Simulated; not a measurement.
# NaRhO2: frozen-core PAW against all-electron methods

```
CELL_PARAMETERS angstrom
1.54855 0.89406 5.17583
-1.54855 0.89406 5.17583
0.00000 -1.78811 5.17583
ATOMIC_POSITIONS crystal
Na 0.00000 0.00000 0.00000
Rh 0.50000 0.50000 0.50000
O 0.23400 0.23400 0.23400
O 0.76600 0.76600 0.76600
```

Atoms are numbered in the order listed.

The geometry is COD entry 1540092, unchecked; take it as a test cell.

Methods: DFT, PBE, PAW with the program's default frozen-core files, scalar-relativistic; DFT, PBE, all-electron PAW with datasets made for the crystal, scalar-relativistic; DFT, PBE, all-electron LAPW, scalar-relativistic.

For PAW: a Γ-centred 15×15×15 k mesh, Fermi–Dirac smearing of 0.03 eV, cutoff 420 eV, no spin polarisation. The crystal-made all-electron datasets (AE datasets) take a cutoff of 440 eV at this cell. LAPW targets a basis error of 1 meV/atom. The runs share mesh, smearing and spin set-up. Plane-wave (PAW) pressures include the program's estimate of the Pulay term.

Stress and pressure are positive in compression.

No spin–orbit coupling: at heavy atoms the gradients can be off by tens of per cent for that reason.

Levels count from the top of the valence band.

| quantity | PAW | AE datasets | LAPW |
| --- | --- | --- | --- |
| pressure (GPa) | 5.35 | 5.38 | 5.38 |
| stress xx (GPa) | 6.78 | 6.81 | 6.81 |
| stress zz (GPa) | 2.49 | 2.51 | 2.51 |
| band gap (eV) | 1.311 | 1.311 | 1.311 |
| highest filled level at Γ (eV) | -0.110 | -0.110 | -0.110 |
| lowest empty level at Γ (eV) | 2.605 | 2.604 | 2.604 |
| highest filled level at L (eV) | -0.370 | -0.367 | -0.367 |
| lowest empty level at L (eV) | 1.984 | 1.989 | 1.989 |
| field gradient Vzz at Na1 (10²¹ V/m²) | -0.64 | -0.66 | – |
| field gradient Vzz at Rh2 (10²¹ V/m²) | -0.14 | ? | – |
| field gradient Vzz at O3 (10²¹ V/m²) | -3.72 | -3.70 | – |

(1) Fill in "AE datasets" for the row "field gradient Vzz at Rh2 (10²¹ V/m²)".

Results:

(1) 0.04.

Cost: 3 timed runs behind this (inputs of 4 atoms) took 57 s to 5.5 min of wall time each, on one thread (processor not recorded). Launch command: `dft run input.yaml --threads 1 --pin off --max-ram 3072MiB --backend cpu --events-out ev --progress --plain --runs-dir out`. The program was a development build.
